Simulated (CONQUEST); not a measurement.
SiTe2 under changes of volume

One of the cells (29.516 Å³/atom); the others are scaled copies at fixed shape and fractional positions:

```
CELL_PARAMETERS angstrom
3.80047 0.00000 0.00000
0.00000 6.58261 0.00000
0.00000 0.00000 7.07909
ATOMIC_POSITIONS crystal
Te 0.00000 0.33333 0.77341
Te 0.50000 0.83333 0.77341
Te 0.00000 0.66667 0.22659
Te 0.50000 0.16667 0.22659
Si 0.00000 0.00000 0.00000
Si 0.50000 0.50000 0.00000
```

The cell comes from a database or a generator and needn't be the stable form of this composition.

| Property | Result |
| --- | --- |
| Program | CONQUEST 1.3 |
| Functional | PBE |
| Potentials or basis | PseudoDojo NC PBE, DZP, grid of 36 × 64 × 72 points |
| k mesh | 7 × 4 × 4 |
| Occupations | fermi-dirac, width 0.05 eV |
| Spin | no spin polarisation |

```tsv
volume (Å³/atom)	energy over the lowest point (meV/atom)	pressure (GPa)	largest force (eV/Å)
27.745	48.80	6.2	1.022
28.336	29.06	4.6	0.809
28.926	14.76	3.2	0.599
29.516	?	?	?
30.107	0.65	0.7	0.247
30.697	0.00	-0.3	0.094
31.287	2.98	-1.3	0.071
```

Task: What does the run at 29.516 Å³/atom give?

Result: Energy over the lowest point 5.46 meV/atom; pressure 1.9 GPa; largest force 0.415 eV/Å.

Worked out: A Birch-Murnaghan fit of order 3 (a polynomial in V^(-2/3)) to the other rows has its minimum at 30.51 Å³/atom with B0 = V·E''(V) = 54 GPa and B' = 3.9 at fixed shape and positions, which overstates the stiffness. It gives 5.47 meV/atom at 29.516 Å³/atom, against the run's 5.46, and -dE/dV = 1.9 GPa, against 1.9.

Energies are extrapolated to zero smearing.

Caveats: this functional lacks dispersion, which binds the layers, so the pressure and a relaxed spacing across them are unreliable; the basis of atomic orbitals isn't converged, which shifts pressures, moduli and gaps; forces of over 1 eV/Å show positions far from the minimum, so gaps and moduli don't describe the material at rest (some runs).

Run times: 7 timed runs behind this (PBE equation of state) took 49 to 52 s of wall time each (median 50 s), on one thread of Intel Xeon Platinum 8375C (Ice Lake). Launch command: `Conquest`. The hosts were shared with other jobs.
